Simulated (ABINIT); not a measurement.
# AgCl (Chlorargyrite) (Fm-3m) in ABINIT: further runs

One crystal, AgCl (Chlorargyrite), is run at these levels: r2SCAN, TB-mBJ, LDA; tasks: band structure, equation of state.

All numbers are computed with ABINIT 10.8.3 (patched build); they aren't measurements. Logs are shortened: lines on timing, memory, paths and dates and some standing lists are left out, and cuts for length are marked. The log counts tension as positive stress, the text compression.

**Experimental background.**

From a printed reference work, data compilation, for a bulk crystal of AgCl: band gap 3.249 eV (indirect).

The results are compared with them further down.

## Step 1: The crystal as given

Symmetry: Fm-3m, No. 225, cubic system. Conventional cell: a = 5.470 Å, b = 5.470 Å, c = 5.470 Å, α = 90.00°, β = 90.00°, γ = 90.00°. Ag (site symmetry m-3m) has 6 Cl at 2.73 Å as nearest neighbours. Cl (site symmetry m-3m) is surrounded by 6 Ag at 2.73 Å.

## Step 2: Band structure, r2SCAN

Contents of run.abi:

```
# Datasets: ground state, then fixed potential
ndtset 2

# Pseudopotentials
pp_dirpath "./"
pseudos "Ag.GGA_PBE-JTH.xml, Cl.GGA_PBE-JTH.xml"

# Structure
acell 3.8678740931 3.8678740931 3.8678740931 Angstrom
rprim
     0.0000000000     0.7071067812     0.7071067812
     0.7071067812     0.0000000000     0.7071067812
     0.7071067812     0.7071067812     0.0000000000
ntypat 2
znucl 47 17
natom 2
typat 1 2
xred
     0.0000000000     0.0000000000     0.0000000000
     0.5000000000     0.5000000000     0.5000000000

# Plane-wave basis
ecut 30.0
pawecutdg 52.0

# Exchange and correlation
ixc -497498
usekden 1
pawxcdev 0

# Bands and occupations
occopt 3
tsmear 0.05 eV

# SCF cycle
nstep 100

# Output
iomode 3
prtwf 0
prteig 0
prtebands 0
enunit 1
prtden1 1
prtkden1 1

# Dataset 1
kptopt1 1
ngkpt1 8 8 8
nshiftk1 1
shiftk1 0.0 0.0 0.0
nband1 13
tolvrs1 1.0e-7

# Dataset 2: bands along G-X-W-K-G-L-U-W-L-K
iscf2 -2
getden2 1
getkden2 1
nband2 19
nbdbuf2 4
tolwfr2 1.0e-11
kptopt2 -9
ndivsm2 8
prteig2 1
kptbounds2
     0.0000000000     0.0000000000     0.0000000000
     0.5000000000     0.0000000000     0.5000000000
     0.5000000000     0.2500000000     0.7500000000
     0.3750000000     0.3750000000     0.7500000000
     0.0000000000     0.0000000000     0.0000000000
     0.5000000000     0.5000000000     0.5000000000
     0.6250000000     0.2500000000     0.6250000000
     0.5000000000     0.2500000000     0.7500000000
     0.5000000000     0.5000000000     0.5000000000
     0.3750000000     0.3750000000     0.7500000000
```

Potentials or basis: JTH PAW PBE v2.0.

The run is started by

```sh
> mpirun --bind-to none -np 4 abinit run.abi > log 2>&1
```

run.abo:

```text
.Version 10.8.3 of ABINIT
 DATASET    1 : space group Fm -3 m (#225); Bravais cF (face-center cubic)
================================================================================
 Values of the parameters that define the memory need for DATASET  1.
     intxc =       0    ionmov =       0      iscf =      17    lmnmax =      18
     lnmax =       6     mgfft =      40  mpssoang =       3    mqgrid =    3001
     natom =       2  nloc_mem =       2    nspden =       1   nspinor =       1
    nsppol =       1      nsym =      48    n1xccc =       1    ntypat =       2
    occopt =       3   xclevel =       2
       mpw =        2186          nfft =       64000          nkpt =          29
Pmy_natom=         1
 PAW method is used; the additional fine FFT grid is defined by:
   mgfftf=        48    nfftf =    110592
================================================================================
================================================================================

 DATASET    2 : space group Fm -3 m (#225); Bravais cF (face-center cubic)
================================================================================
 Values of the parameters that define the memory need for DATASET  2.
     intxc =       0    ionmov =       0      iscf =      -2    lmnmax =      18
     lnmax =       6     mgfft =      40  mpssoang =       3    mqgrid =    3001
     natom =       2  nloc_mem =       2    nspden =       1   nspinor =       1
    nsppol =       1      nsym =      48    n1xccc =       1    ntypat =       2
    occopt =       3   xclevel =       2
       mpw =        2192          nfft =       64000          nkpt =         139
Pmy_natom=         1
 PAW method is used; the additional fine FFT grid is defined by:
   mgfftf=        48    nfftf =    110592
================================================================================
================================================================================

--------------------------------------------------------------------------------
------------- Echo of variables that govern the present computation ------------
--------------------------------------------------------------------------------
 -outvars: echo values of preprocessed input variables --------
            acell      7.3092227255E+00  7.3092227255E+00  7.3092227255E+00 Bohr
              amu      1.07868200E+02  3.54527000E+01
             ecut      3.00000000E+01 Hartree
           enunit           1
           getden1          0
           getden2          1
          getkden1          0
          getkden2          1
             iscf1         17
             iscf2         -2
                       outvar_i_n : Printing only first  50 k-points.
              ixc     -497498
           jdtset        1    2
                       outvar_i_n : Printing only first  50 k-points.
           kptopt1          1
           kptopt2         -9
         kptrlatt        8    0    0      0    8    0      0    0    8
          kptrlen1     5.84737818E+01
          kptrlen2     3.00000000E+01
            natom           2
            nband1         13
            nband2         19
           nbdbuf1          0
           nbdbuf2          4
           ndtset           2
           ndivsm1          0
           ndivsm2          8
            ngfft          40      40      40
          ngfftdg          48      48      48
             nkpt1         29
             nkpt2        139
            nstep         100
             nsym          48
           ntypat           2
           occopt           3
        pawecutdg      5.20000000E+01 Hartree
         pawxcdev           0
        prtebands           0
           prteig1          0
           prteig2          1
          prtkden           1
            prtwf           0
            rprim      0.0000000000E+00  7.0710678120E-01  7.0710678120E-01
                       7.0710678120E-01  0.0000000000E+00  7.0710678120E-01
                       7.0710678120E-01  7.0710678120E-01  0.0000000000E+00
           shiftk1     0.00000000E+00  0.00000000E+00  0.00000000E+00
[... 273 lines left out ...]
  4.86E-12  3.51E-12  9.69E-12  4.12E-12  1.69E-12  2.24E-12  2.81E-12  6.61E-12
  1.18E-12  5.69E-12  3.64E-12  4.91E-12  1.87E-12  7.06E-12  3.02E-12  1.28E-10
  2.07E-12  8.28E-12  3.69E-12
 -4.9965E-01 -4.0090E-03 -4.0090E-03 -4.0090E-03 -3.3952E-03 -3.3952E-03
 -3.3952E-03 -1.2596E-03 -1.2596E-03  1.4452E-01  5.0290E-01  5.0290E-01
  5.0290E-01  5.6280E-01  6.1507E-01  6.1507E-01  6.2482E-01  6.2482E-01
  6.2482E-01
 Non-SCF case, kpt    2 (  0.02174  0.00000  0.02174), residuals and eigenvalues=
  7.00E-12  3.20E-12  1.26E-12  3.06E-12  3.73E-12  7.14E-12  9.73E-13  4.37E-12
  8.37E-12  5.39E-12  2.80E-12  4.84E-12  2.58E-12  6.52E-12  1.31E-12  4.84E-11
[... 1087 lines left out ...]
  1.97E-12  4.17E-12  4.15E-12  2.48E-12  3.51E-12  8.84E-12  3.97E-12  8.05E-10
  4.26E-07  8.24E-07  3.21E-06
 -4.7992E-01 -8.1352E-02 -7.5522E-02 -6.2324E-02  3.1298E-03  1.3421E-02
  2.0716E-02  3.0552E-02  5.5345E-02  2.5002E-01  3.7040E-01  4.1041E-01
  4.7336E-01  5.5345E-01  6.0368E-01  6.9838E-01  7.6354E-01  7.8848E-01
  8.2160E-01
 Non-SCF case, kpt  139 (  0.37500  0.37500  0.75000), residuals and eigenvalues=
  6.77E-12  2.98E-12  5.88E-12  5.43E-12  1.70E-12  1.75E-12  2.32E-12  2.75E-12
  5.77E-12  3.00E-12  1.43E-12  6.50E-12  7.79E-12  5.26E-12  2.14E-12  6.11E-11
  2.01E-09  1.94E-07  6.60E-07
 -4.7993E-01 -7.7307E-02 -7.6879E-02 -6.0481E-02  1.9351E-03  1.3759E-02
  2.0348E-02  2.9362E-02  5.1202E-02  2.4409E-01  3.7499E-01  4.1282E-01
  4.8051E-01  5.5022E-01  6.0782E-01  6.9519E-01  7.5648E-01  7.9127E-01
  8.3369E-01

Result for kinetic energy density :

--------------------------------------------------------------------------------
 Total kinetic energy density [Ha/Bohr^3]
)     Maximum=    9.7314E-01  at reduced coord.    0.5000    0.5000    0.5000
)     Minimum=    6.7962E-04  at reduced coord.    0.0000    0.0000    0.0000
   Integrated=    1.6798E+01
--------------------------------------------------------------------------------

--- !ResultsGS
iteration_state: {dtset: 2, }
comment   : Summary of ground state results
lattice_vectors:
- [  0.0000000,   5.1684010,   5.1684010, ]
- [  5.1684010,   0.0000000,   5.1684010, ]
- [  5.1684010,   5.1684010,   0.0000000, ]
lattice_lengths: [   7.30922,    7.30922,    7.30922, ]
lattice_angles: [ 60.000,  60.000,  60.000, ] # degrees, (23, 13, 12)
lattice_volume:   2.7612046E+02
convergence: {deltae:  0.000E+00, res2:  0.000E+00, residm:  9.994E-12, diffor:  0.000E+00, }
etotal    :  -3.32604069E+01
entropy   :   0.00000000E+00
fermie    :   1.21448561E-01
cartesian_stress_tensor: null
pressure_GPa: null
xred      :
- [  0.0000E+00,   0.0000E+00,   0.0000E+00, Ag]
- [  5.0000E-01,   5.0000E-01,   5.0000E-01, Cl]
cartesian_forces: null
force_length_stats: {min: null, max: null, mean: null, }
...

 Integrated electronic density in atomic spheres:
 ------------------------------------------------
 Atom  Sphere_radius  Integrated_density
    1        2.51516          9.66055016
    2        1.80365          4.35674850

================================================================================

 ----iterations are completed or convergence reached----

 Mean square residual over all n,k,spin=   44.597E-13; max=  99.936E-13
 reduced coordinates (array xred) for    2 atoms
       0.000000000000      0.000000000000      0.000000000000
       0.500000000000      0.500000000000      0.500000000000

 cartesian coordinates (angstrom) at end:
    1      0.00000000000000     0.00000000000000     0.00000000000000
    2      2.73500000005881     2.73500000005881     2.73500000005881
 length scales=  7.309222725453  7.309222725453  7.309222725453 bohr
              =  3.867874093100  3.867874093100  3.867874093100 angstroms
 Eigenvalues (   eV  ) for nkpt= 139  k points:
 kpt#   1, nband= 19, wtk=  1.00000, kpt=  0.0000  0.0000  0.0000 (reduced coord)
 -13.59618   -0.10909   -0.10909   -0.10909   -0.09239   -0.09239   -0.09239   -0.03428
  -0.03428    3.93268   13.68467   13.68467   13.68467   15.31461   16.73700   16.73700
  17.00227   17.00227   17.00227
 kpt#   2, nband= 19, wtk=  1.00000, kpt=  0.0217  0.0000  0.0217 (reduced coord)
 -13.59338   -0.31480   -0.19104   -0.19104   -0.09409   -0.03334   -0.01005   -0.01005
   0.15645    3.96631   13.61971   13.66672   13.66672   15.39931   16.21371   16.74170
  17.04029   17.04029   17.49537
 kpt#   3, nband= 19, wtk=  1.00000, kpt=  0.0435  0.0000  0.0435 (reduced coord)
 -13.58503   -0.56183   -0.27909   -0.27909   -0.09917   -0.03054    0.07906    0.07906
   0.35938    4.06592   13.45530   13.61642   13.61642   15.56133   15.62287   16.75582
  17.15064   17.15064   18.05622
 kpt#   4, nband= 19, wtk=  1.00000, kpt=  0.0652  0.0000  0.0652 (reduced coord)
 -13.57134   -0.81162   -0.36438   -0.36438   -0.10753   -0.02594    0.16581    0.16581
   0.53861    4.22759   13.24172   13.54282   13.54282   14.89867   15.93482   16.77936
  17.32370   17.32370   18.56443
 kpt#   5, nband= 19, wtk=  1.00000, kpt=  0.0870  0.0000  0.0870 (reduced coord)
[... 525 lines left out ...]
   1.73295    7.17990    9.66760   11.10928   12.42483   15.35372   16.31628   18.91357
  21.00713   21.08082   21.75282
 kpt# 137, nband= 19, wtk=  1.00000, kpt=  0.3929  0.3929  0.7143 (reduced coord)
 -13.06039   -2.32614   -2.02714   -1.74340    0.11583    0.35602    0.56672    0.90541
   1.61967    6.98367    9.89884   11.12405   12.66130   15.18957   16.35415   19.00351
  20.94261   21.34060   21.94686
 kpt# 138, nband= 19, wtk=  1.00000, kpt=  0.3839  0.3839  0.7321 (reduced coord)
 -13.05916   -2.21371   -2.05507   -1.69591    0.08516    0.36519    0.56370    0.83137
   1.50601    6.80351   10.07898   11.16781   12.88083   15.06005   16.42689   19.00392
  20.77691   21.45563   22.35682
 kpt# 139, nband= 19, wtk=  1.00000, kpt=  0.3750  0.3750  0.7500 (reduced coord)
 -13.05962   -2.10364   -2.09199   -1.64577    0.05266    0.37440    0.55371    0.79897
   1.39326    6.64191   10.20413   11.23331   13.07540   14.97222   16.53975   18.91714
  20.58497   21.53166   22.68575

== END DATASET(S) ==============================================================
================================================================================

 -outvars: echo values of variables after computation  --------
            acell      7.3092227255E+00  7.3092227255E+00  7.3092227255E+00 Bohr
           etotal1    -3.3260406946E+01
            fcart1    -0.0000000000E+00 -0.0000000000E+00 -0.0000000000E+00
                      -0.0000000000E+00 -0.0000000000E+00 -0.0000000000E+00
            rprim      0.0000000000E+00  7.0710678120E-01  7.0710678120E-01
                       7.0710678120E-01  0.0000000000E+00  7.0710678120E-01
                       7.0710678120E-01  7.0710678120E-01  0.0000000000E+00
           strten1    -7.7913841250E-05 -7.7913841250E-05 -7.7913841250E-05
                       0.0000000000E+00  0.0000000000E+00  0.0000000000E+00
           xangst      0.0000000000E+00  0.0000000000E+00  0.0000000000E+00
                       2.7350000001E+00  2.7350000001E+00  2.7350000001E+00
             xred      0.0000000000E+00  0.0000000000E+00  0.0000000000E+00
                       5.0000000000E-01  5.0000000000E-01  5.0000000000E-01
 Calculation completed.
```

It took 2.7 min on 4 MPI ranks of AMD EPYC 7R43 (Zen 3), shared host; peak memory 0.56 GiB.

Results:

| Property | Result |
| --- | --- |
| Free energy | -905.0618 eV |
| Pressure | 2.3 GPa |
| Band gap on the k mesh | 1.41 eV, indirect (least direct gap 3.84 eV) |
| Band gap along the path | 1.41 eV, indirect (least direct gap 3.66 eV) |
| Valence electrons inside the program's atomic spheres | Ag 9.66; Cl 4.36 |

Levels at the corners of the path, in eV from the valence-band top:
| point | band 6 | band 7 | band 8 | band 9 | band 10 | band 11 | band 12 | band 13 |
| --- | --- | --- | --- | --- | --- | --- | --- | --- |
| Γ | -2.62 | -2.62 | -2.56 | -2.56 | 1.41 | 11.16 | 11.16 | 11.16 |
| X | -2.35 | -2.09 | -2.09 | -1.94 | 2.83 | 8.23 | 9.40 | 12.58 |
| W | -2.14 | -2.08 | -2.04 | -1.23 | 4.76 | 8.34 | 8.34 | 8.68 |
| K | -2.15 | -1.97 | -1.72 | -1.13 | 4.12 | 7.68 | 8.71 | 10.55 |
| Γ | -2.62 | -2.62 | -2.56 | -2.56 | 1.41 | 11.16 | 11.16 | 11.16 |
| L | -2.21 | -1.87 | 0.00 | 0.00 | 4.57 | 7.40 | 8.12 | 8.12 |
| U | -2.15 | -1.97 | -1.72 | -1.13 | 4.12 | 7.68 | 8.71 | 10.55 |
| W | -2.14 | -2.08 | -2.04 | -1.23 | 4.76 | 8.34 | 8.34 | 8.68 |
| L | -2.21 | -1.87 | 0.00 | 0.00 | 4.57 | 7.40 | 8.12 | 8.12 |
| K | -2.15 | -1.97 | -1.72 | -1.13 | 4.12 | 7.68 | 8.71 | 10.55 |

Caveat: totals of a meta-GGA on PAW files have another zero than those of a GGA; the PAW data sets were made with another functional, which shifts forces and pressure a little.

## Step 3: Band structure, TB-mBJ

Changes to run.abi since step 2:

```diff
@@ -5,3 +5,3 @@
 pp_dirpath "./"
-pseudos "Ag.GGA_PBE-JTH.xml, Cl.GGA_PBE-JTH.xml"
+pseudos "Ag.LDA_PW-JTH.xml, Cl.LDA_PW-JTH.xml"
 
@@ -26,3 +26,3 @@
 # Exchange and correlation
-ixc -497498
+ixc -208012
 usekden 1
@@ -36,2 +36,5 @@
 nstep 100
+diemix 0.3
+optforces 0
+optstress 0
```

Potentials or basis: JTH PAW LDA v2.0.

The run is started by

```sh
> mpirun --bind-to none -np 4 abinit run.abi > log 2>&1
```

Wall time 4.3 min (4 MPI ranks of AMD EPYC 7R43 (Zen 3), shared host); peak memory 0.64 GiB.

Results (log left out):

```yaml
Band_gap_on_the_k_mesh: 2.78 eV, indirect (least direct gap 4.80 eV)
Band_gap_along_the_path: 2.78 eV, indirect (least direct gap 4.74 eV)
Valence_electrons_inside_the_program's_atomic_spheres: Ag 9.66; Cl 4.49
```

Levels at the corners of the path, in eV from the valence-band top:
```
point  band 6  band 7  band 8  band 9  band 10  band 11  band 12  band 13
    Γ   -2.09   -2.02   -2.02   -2.02     2.78    10.98    10.98    10.98
    X   -1.91   -1.56   -1.56   -1.52     3.91     8.73    10.52    13.64
    W   -1.67   -1.62   -1.56   -0.92     5.53     9.06     9.06     9.38
    K   -1.61   -1.50   -1.34   -0.94     5.03     8.41     9.56    10.95
    Γ   -2.09   -2.02   -2.02   -2.02     2.78    10.98    10.98    10.98
    L   -1.68   -1.42    0.00    0.00     5.76     8.26     8.57     8.57
    U   -1.61   -1.50   -1.34   -0.94     5.03     8.41     9.56    10.95
    W   -1.67   -1.62   -1.56   -0.92     5.53     9.06     9.06     9.38
    L   -1.68   -1.42    0.00    0.00     5.76     8.26     8.57     8.57
    K   -1.61   -1.50   -1.34   -0.94     5.03     8.41     9.56    10.95
```

Caveat: the constant c of TB-mBJ comes from the pseudo density here, which moves gaps by up to 0.3 eV between sets of potentials; the PAW data sets were made with another functional, which shifts forces and pressure a little.

## Step 4: Equation of state, LDA

Contents of run.abi:

```
# Datasets: one volume each
ndtset 7
scalecart1 3*0.9795861087
scalecart2 3*0.9864848297
scalecart3 3*0.9932883884
scalecart4 3*1.0000000000
scalecart5 3*1.0066227096
scalecart6 3*1.0131594038
scalecart7 3*1.0196128224

# Pseudopotentials
pp_dirpath "./"
pseudos "Ag.LDA_PW-JTH.xml, Cl.LDA_PW-JTH.xml"

# Structure
acell 3.8678740931 3.8678740931 3.8678740931 Angstrom
rprim
     0.0000000000     0.7071067812     0.7071067812
     0.7071067812     0.0000000000     0.7071067812
     0.7071067812     0.7071067812     0.0000000000
ntypat 2
znucl 47 17
natom 2
typat 1 2
xred
     0.0000000000     0.0000000000     0.0000000000
     0.5000000000     0.5000000000     0.5000000000

# Plane-wave basis
ecut 25.0
pawecutdg 47.0

# k points
kptopt 1
ngkpt 8 8 8
nshiftk 1
shiftk 0.0 0.0 0.0

# Exchange and correlation
ixc 7

# Bands and occupations
nband 13
occopt 3
tsmear 0.05 eV

# SCF cycle
nstep 100
tolvrs 1.0e-9

# Output
iomode 3
prtwf 0
prtden 0
prteig 0
prtebands 0
enunit 1
```

The run is started by

```sh
> mpirun --bind-to none -np 4 abinit run.abi > log 2>&1
```

Wall time 51 s (4 MPI ranks of AMD EPYC 7R43 (Zen 3), shared host); peak memory 0.48 GiB.

It converged, with:

```
Equilibrium volume : 19.23 Å³/atom (rough: see the caveat)
Bulk modulus       : 72 GPa (rough)
```

Energy against volume, from the lowest point:
```
volume (Å³/atom)  energy (meV/atom)
          19.231               0.00
          19.640               1.89
          20.049               7.15
          20.458              15.32
          20.868              26.08
          21.277              38.98
          21.686              53.70
```

Caveat: pressures at fixed basis lie under the slope of the energies; the minimum lies near or beyond the end of the volumes run.

## Step 5: Summary

| task | level | potentials or basis | cutoff (eV) | fine-grid cutoff | gap on the mesh (eV) |
| --- | --- | --- | --- | --- | --- |
| band structure | r2SCAN | JTH PAW PBE v2.0 | 816 | 1414.99 eV | 1.41 |
| band structure | TB-mBJ | JTH PAW LDA v2.0 | 816 | 1414.99 eV | 2.78 |
| equation of state | LDA | JTH PAW LDA v2.0 | 680 | 1278.94 eV | - |

Alike in all rows: no spin polarisation; cell as given; k mesh 8 × 8 × 8; smearing fermi-dirac 0.05 eV.

Caveats: the PAW data sets were made with another functional, which shifts forces and pressure a little (some runs); totals of a meta-GGA on PAW files have another zero than those of a GGA (some runs); the constant c of TB-mBJ comes from the pseudo density here, which moves gaps by up to 0.3 eV between sets of potentials (some runs); pressures at fixed basis lie under the slope of the energies (some runs); the minimum lies near or beyond the end of the volumes run (some runs).

Total energies depend on the potentials used, so only differences within one code and one set of settings carry meaning.

## Step 6: How close it comes

Step 2. A measured gap of AgCl is 3.249 eV (indirect; a printed reference work, data compilation); the calculated 1.41 eV misses it by -1.84 eV. So large a miss can be the level of theory's own, or it may mean another phase, state or a wrong row. Spin-orbit coupling on Ag is left out. The value is that of r2SCAN, without temperature or zero-point motion.

Step 3. Measured gap of AgCl: 3.249 eV (indirect; a printed reference work, data compilation). This calculation gives 2.78 eV (-0.47 eV). Spin-orbit coupling on Ag is left out. The value is that of TB-mBJ, without temperature or zero-point motion.
